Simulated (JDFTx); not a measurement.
## SrC2 under changes of volume

One of the cells (19.089 Å³/atom); the others are scaled copies at fixed shape and fractional positions:

```
CELL_PARAMETERS angstrom
-2.05715 2.05715 3.38300
2.05715 -2.05715 3.38300
2.05715 2.05715 -3.38300
ATOMIC_POSITIONS crystal
Sr 0.00000 0.00000 0.00000
C 0.58800 0.58800 0.00000
C 0.41200 0.41200 0.00000
```

- Program: JDFTx 1.7.0 (patched build)
- Functional: PBEsol
- Potentials or basis: PseudoDojo-SR-PBEsol-0.4.1-standard with smoothed tails
- Cutoff: 1116 eV
- Density cutoff: 8925 eV
- k mesh: 9 × 9 × 9
- Occupations: fermi-dirac, width 0.05 eV
- Spin: no spin polarisation

```tsv
volume (Å³/atom)	energy over the lowest point (meV/atom)	pressure (GPa)	gap on the mesh (eV)	largest force (eV/Å)
17.943	?	?	?	?
18.325	53.97	9.3	1.78	8.619
18.707	34.26	7.2	1.81	7.711
19.089	19.43	5.2	1.84	6.852
19.470	9.02	3.4	1.87	6.041
19.852	2.67	1.8	1.90	5.273
20.234	0.00	0.3	1.92	4.547
```

Task: What does the run at 17.943 Å³/atom give?

Result: Energy over the lowest point 79.03 meV/atom; pressure 11.7 GPa; gap on the mesh 1.74 eV; largest force 9.582 eV/Å.

Worked out: A Birch-Murnaghan fit of order 3 (a polynomial in V^(-2/3)) to the other rows has its minimum at 20.34 Å³/atom, just outside them, with B0 = V·E''(V) = 74 GPa and B' = 3.7 at fixed shape and positions, which overstates the stiffness. It gives 79.00 meV/atom at 17.943 Å³/atom, against the run's 79.03, and -dE/dV = 11.7 GPa, against 11.7. A straight line through the other rows of the gap, of slope 1.44 eV per unit of ln V, extrapolates to 1.75 eV, against the run's 1.74.

Energies are extrapolated to zero smearing.

Caveats: an odd mesh through Γ misses points on the zone boundary, where band edges often lie; forces of over 1 eV/Å show positions far from the minimum, so gaps and moduli don't describe the material at rest. Spin-orbit coupling on Sr is left out.

Time and hardware: 7 timed runs behind this (PBEsol equation of state; inputs of 3 atoms) needed 4.2 to 7 min of wall time each (median 6.2 min), on one thread of Intel Xeon Platinum 8259CL (Skylake/Cascade Lake). Launch command: `jdftx -c 1 -i SrC2.in -o SrC2.out`. The hosts were shared with other jobs, which can slow a run.
